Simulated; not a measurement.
Set up this calculation, as the native input.

| Property | Result |
| --- | --- |
| Task | relaxation of cell and atoms |
| Functional | r2SCAN |
| Potentials or basis | built-in PAW |
| Cutoff | 500 eV (not typed: the program's choice for these potentials) |
| k mesh | 11 × 11 × 11 |
| Occupations | fermi-dirac, width 0.05 eV |
| Spin | no spin polarisation |

Crystal: CuPd.

```
Pd Cu
1.0
     1.35458    0.78207    4.21895
    -1.35458    0.78207    4.21895
     0.00000   -1.56413    4.21895
Pd Cu
1 1
Cartesian
  0.0000 0.0000 6.3284
  0.0000 0.0000 0.0000
```

The cell comes from a database or a generator and needn't be the stable form of this composition.

One way to write it, as run:

input.yaml

```yaml
crystal:
  lattice:
    - [1.3545766024, 0.782065166, 4.2189548006]
    - [-1.3545766024, 0.782065166, 4.2189548006]
    - [0.0, -1.5641303321, 4.2189548006]
  atoms:
    - { symbol: Pd, position: [0.5, 0.5, 0.5] }
    - { symbol: Cu, position: [0.0, 0.0, 0.0] }
hamiltonian:
  xc: r2scan
  pseudopotentials: { kind: paw }
kpoints:
  mp_grid: { grid: [11, 11, 11] }
scf:
  occupations: { method: fermi_dirac, width: 0.05 }
output:
  forces: true
  stress: true
  eigenvalues: true
relax:
  f_tol: 0.01
  max_steps: 40
  cell: { stress_tol: 0.05 }
```

Potentials or basis: built-in PAW.

Command:

```bash
$ dft run input.yaml --threads 2 --pin off --max-ram 5632MiB --backend cpu --events-out ev --progress --plain --runs-dir out
```

It gave:

| Quantity | Value |
| --- | --- |
| Relaxed volume | 13.36 Å³/atom |
| Relaxed cell | a = 4.495 Å, b = 4.495 Å, c = 4.495 Å, α = 35.02°, β = 35.02°, γ = 35.02° |
| Space group after relaxing (to 0.05 Å) | R-3m (No. 166) |
| Energy gained by relaxing | 0.1 meV/atom |
| Ionic steps | 3 |
| Pressure after relaxing | 0.0 GPa |
| Band gap on the k mesh | none (metal or under the smearing width) |

Caveat: the plane-wave basis is chosen anew once the cell has moved, so the energies of steps on either side of that aren't comparable; the PAW data sets come from PBE, with cores solved anew for the run's functional, which leaves a small shift of forces and pressure.

It took 19 s on 2 threads of Arm Neoverse V1 (shared host), peak memory 0.46 GiB.
